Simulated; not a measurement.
FeI2:

```
I Fe
1.0
     4.04000    0.00000    0.00000
    -2.02000    3.49874    0.00000
     0.00000    0.00000    6.75000
I Fe
2 1
Direct
  0.66667 0.33333 0.75000
  0.33333 0.66667 0.25000
  0.00000 0.00000 0.00000
```

Base run:

| Property | Result |
| --- | --- |
| Program | unnamed code |
| Functional | PBEsol |
| Potentials or basis | built-in PAW |
| Cutoff | 420 eV (not typed: the program's choice for these potentials) |
| k mesh | 8 × 8 × 4 |
| Occupations | fermi-dirac, width 0.05 eV |
| Spin | collinear spin, ferromagnetic start |
| Starting moments | [0.0, 0.0, 3.0] μB |

Its results: pressure -3.7 GPa; largest force 0.758 eV/Å.

**Question.** After a change of settings the same cell gave: pressure -9.6 GPa; largest force 2.028 eV/Å. Which change was it?
A. moments at the start from [0.0, 0.0, 3.0] to [0.0, 0.0, 4.5]
B. spin from collinear spin, ferromagnetic start to no spin polarisation
C. spin from collinear spin, ferromagnetic start to collinear spin, random start; moments at the start from [0.0, 0.0, 3.0] to [0.0, 0.0, -3.42]

**Answer.** B.

Caveats: the cell's inner coordinates are idealised or old, which leaves forces on the atoms; this functional lacks dispersion, which binds the layers, so the pressure and a relaxed spacing across them are unreliable; the PAW data sets come from PBE, with cores solved anew for the run's functional, which leaves a small shift of forces and pressure.

Run times: 4 timed runs behind this (PBEsol single point; inputs of 3 atoms) needed 3.6 to 11 s of wall time each, on 2 threads of Arm Neoverse V2. Launch command: `dft run input.yaml --threads 2 --pin off --max-ram 5632MiB --backend cpu --events-out ev --progress --plain --runs-dir out`. The hosts were shared, and the program was a development build.
